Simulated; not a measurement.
I2 on a (101) slab of Sn (I4/mmm (No. 139)), 3 planes, outer planes Sn (top) and Sn (bottom), 1 a cell of 39.1 Å², relaxed and still whole (its atoms last):

```
Sn I
1.0
     6.51328    0.00000    0.00000
    -3.25664    6.01076    0.00000
     0.00000    0.00000   26.23846
Sn I
12 2
Cartesian
  0.0000 1.7645 8.0000
  -1.6283 4.7698 8.0000
  3.2566 1.7645 8.0000
  1.6283 4.7698 8.0000
  0.0026 3.7013 10.5541
  1.6283 0.7341 10.5410
  3.2540 3.7013 10.5541
  4.8850 0.6299 10.5291
  -0.0149 5.6095 13.1093
  1.6283 2.6055 13.1574
  3.2716 5.6095 13.1093
  4.8850 2.5587 13.0822
  4.8850 2.8876 16.0720
  4.8850 2.8392 18.9243
```

Level of theory: DFT PBE+D3(BJ), scalar-relativistic, plane waves, PAW. Settings: cutoff 420 eV, Γ-centred mesh 3×3×1 on the computed 14-atom cell, Gaussian smearing of 0.10 eV; no spin polarisation. A dipole correction removes the field between periodic images along c.

It binds with 0.85 eV a molecule against the clean slab and the free molecule (no zero-point or thermal terms); its shortest contact is I–Sn 3.01 Å. Take first-order desorption with no barrier to adsorption, no reaction on the face and an assumed prefactor of 10^13 s⁻¹.

Q: How long does a molecule stay at 473 K?

A: τ = ν⁻¹·exp(E/k_BT) with k_BT = 0.0408 eV: E/k_BT = 20.9, so τ ≈ 1×10^-4 s. At about one hit a site a second (10⁻⁶ mbar) the coverage is near τ × 1 s⁻¹, so a layer needs roughly 9×10^-3 mbar.

Q: Where does its peak lie in a desorption experiment heated at 2 K/s?

A: The peak obeys E/(k_B·T_p²) = (ν/β)·exp(−E/k_BT_p). Solving gives T_p ≈ 313 K (E/k_BT_p = 31.5). An error of 0.1 eV in E moves it by about 37 K, and larger molecules have larger prefactors, which lowers it.

Q: Another start (random tilt) ends as I + I with E_ads = -2.38 eV (negative is bound). What does this add?

A: The reacted state lies 1.53 eV below the whole molecule, and a relaxation reached it with no barrier from that start. The whole molecule may then be a precursor, and τ and T_p above hold only if it doesn't react first.

The reference crystal is a form of Sn, which isn't its usual structure.

Wall times, where recorded: PBE+D3(BJ) cell relaxation, 2.8 s; PBE+D3(BJ) single point (3 runs, 2 to 14 atoms), 2.5 to 14 s each; PBE+D3(BJ) relaxation (4 runs, 2 to 14 atoms), 16 s to 8.9 min each. They ran on 4 threads of various AMD EPYC, Arm Neoverse and Intel Xeon processors. Launch command of the longest: `dft run input.yaml --threads 4 --pin off --max-ram 10240MiB --backend cpu --events-out ev --progress --plain --runs-dir out`. Each time covers all that its run computed. The hosts were shared, so the times are rough. The program was a development build.
